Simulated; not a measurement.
A run of the program:

The input input.yaml:

```yaml
crystal:
  lattice:
    - [4.82861247, 0.0, 0.0]
    - [0.0, 4.82861247, 0.0]
    - [0.0, 0.0, 4.82861247]
  atoms:
    - { symbol: Mg, position: [0.0, 0.0, 0.0] }
    - { symbol: Mg, position: [0.5, 0.0, 0.5] }
    - { symbol: Mg, position: [0.5, 0.5, 0.0] }
    - { symbol: Mg, position: [0.0, 0.5, 0.5] }
    - { symbol: O, position: [0.58942444, 0.91057556, 0.08942444] }
    - { symbol: O, position: [0.91057556, 0.08942444, 0.58942444] }
    - { symbol: O, position: [0.08942444, 0.58942444, 0.91057556] }
    - { symbol: O, position: [0.41057556, 0.41057556, 0.41057556] }
    - { symbol: O, position: [0.58942444, 0.58942444, 0.58942444] }
    - { symbol: O, position: [0.91057556, 0.41057556, 0.08942444] }
    - { symbol: O, position: [0.08942444, 0.91057556, 0.41057556] }
    - { symbol: O, position: [0.41057556, 0.08942444, 0.91057556] }
hamiltonian:
  xc: { exchange: rpw86, correlation: pbe }
  pseudopotentials: { kind: paw }
kpoints:
  mp_grid: { grid: [6, 6, 6] }
  band_path:
    path:
      - [[0.0, 0.0, 0.0], [0.0, 0.5, 0.0], [0.5, 0.5, 0.0], [0.0, 0.0, 0.0], [0.5, 0.5, 0.5], [0.0, 0.5, 0.0]]
      - [[0.5, 0.5, 0.0], [0.5, 0.5, 0.5]]
    npoints: 10
scf:
  occupations: { method: fermi_dirac, width: 0.05 }
  n_extra_bands: 30
output:
  forces: true
  stress: true
  eigenvalues: true
  fatbands: false
```

Potentials or basis: built-in PAW.

Launch:

```sh
$ dft run input.yaml --threads 2 --pin off --max-ram 5120MiB --backend cpu --events-out ev --progress --plain --runs-dir out
```

Hardware: 2 threads of Arm Neoverse N1, on a shared host.

Task: Estimate the wall time of this run.

Result: Run time: 24 s on 2 threads of Arm Neoverse N1, with other jobs on the host, peak memory 0.5 GiB. Counts: scf iterations 6, plane waves 2205, k points 24, bands 74.
